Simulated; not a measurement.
**SnAs: enthalpy against pressure**

SnAs, Fm-3m, a = 5.802 Å. The structure is a COD entry; whether it is the stable form wasn't checked. The program: PBE, PAW, 420 eV, Γ-centred 12×12×12 mesh on 2 atoms, Gaussian smearing 0.10 eV; no spin polarisation. Cell and atoms are relaxed at each pressure, and no other structure is tried, so the rows at high pressure may lie past a change of phase. y is the enthalpy over the state at zero pressure; there V0 = 24.420 Å³/atom. The pressures are the targets, met within 0.07 GPa.

```tsv
P (GPa)	y (eV/atom)
-1.0	-0.1538
0.0	0.0000
1.0	0.1513
4.0	0.5927
12.0	1.6989
25.0	?
50.0	6.1948
90.0	10.2358
```

Q: Fit y = c1 P + c2 P² + c3 P³ to the other rows, say what c1 and c2 mean, and predict the missing value.

A: Least squares on the rows shown. y = 0.14923 P − 0.00064724 P² + 2.8092×10⁻⁶ P³. Since dH/dP = V, c1 is V0: 0.14923 eV/GPa × 160.2 = 23.907 Å³ against 24.420; c2 = −V0/(2B0) gives B0 = 115 GPa, where a Birch–Murnaghan fit to the volumes of the same runs (not shown) gives 63 GPa: a cubic over this range folds the higher terms into c2. Above P = −c2/(3 c3) = 77 GPa the cubic's slope, the volume, would rise with pressure, so the form fails there. At P = 25.0 the fit asked for gives 3.3701 eV/atom. The run gave 3.3475 eV/atom, so the fit is 0.0226 eV/atom too high, 0.22 % of the span of the series, against an rms of 0.0034 eV/atom on the fitted rows. With a term in P⁴ added, a fit to the same known rows predicts 3.3331 eV/atom, a smaller miss on the other side. Also, this row ran on the mesh 14×14×14, its neighbour on 12×12×12, which can shift it a little.

The mesh isn't the same in all rows (12×12×12, 14×14×14).

Run times: 8 of the runs behind this (inputs of 2 atoms) took 10 to 17 s of wall time each (median 13 s), on 1 to 2 threads of Intel Xeon Platinum 8375C (Ice Lake), where recorded. Among them: PBE cell relaxation, 14 s on 2 threads. Some hosts were shared with other jobs. The program was a development build.
